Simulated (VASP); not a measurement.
Here is a VASP 6.6.1 calculation.

Contents of INCAR:

```
PREC = Accurate
ENCUT = 600
EDIFF = 1E-7
ISMEAR = 0
SIGMA = 0.1
LREAL = F
LASPH = T
NELM = 100
ALGO = Normal
ISIF = 3
LWAVE = F
LCHARG = F
GGA = RP
IBRION = 2
NSW = 90
EDIFFG = -0.005
```

Contents of KPOINTS:

```
regular mesh
0
Gamma
  14 14 8
```

Contents of POSCAR:

```
AgO
1.0
    2.3755907500     -2.1783877000      0.0000000000
    2.3755907500      2.1783877000      0.0000000000
   -0.0628070800      0.0000000000      5.5756648500
Ag O
2 2
Direct
    0.0000000000      0.5000000000      0.5000000000
    0.5000000000      0.0000000000      0.0000000000
    0.0035848100      0.9964151900      0.2500000000
    0.9964151900      0.0035848100      0.7500000000
```

Potentials or basis: VASP PAW PBE potentials, release 64 (Ag, O).

Launch:

```console
$ cat potpaw_PBE.64/Ag/POTCAR potpaw_PBE.64/O/POTCAR > POTCAR
$ mpirun -np 1 vasp_std > vasp.out
```

(1) What does it give for the relaxed volume?

(2) Estimate the relaxed cell.

(3) Predict the band gap on the k mesh.

Answers

(1) 15.71 Å³/atom.

(2) a = 3.350 Å, b = 3.350 Å, c = 5.601 Å, α = 90.07°, β = 90.07°, γ = 90.29°.

(3) none (metal or under the smearing width).

Caveat: the PAW data sets were made with another functional, which shifts forces and pressure a little.

Run time: the RPBE cell relaxation behind this (4 atoms in its input) took 63 min on one MPI rank of Intel Xeon 6975P-C (Granite Rapids). The host was shared with other jobs, which can slow a run.
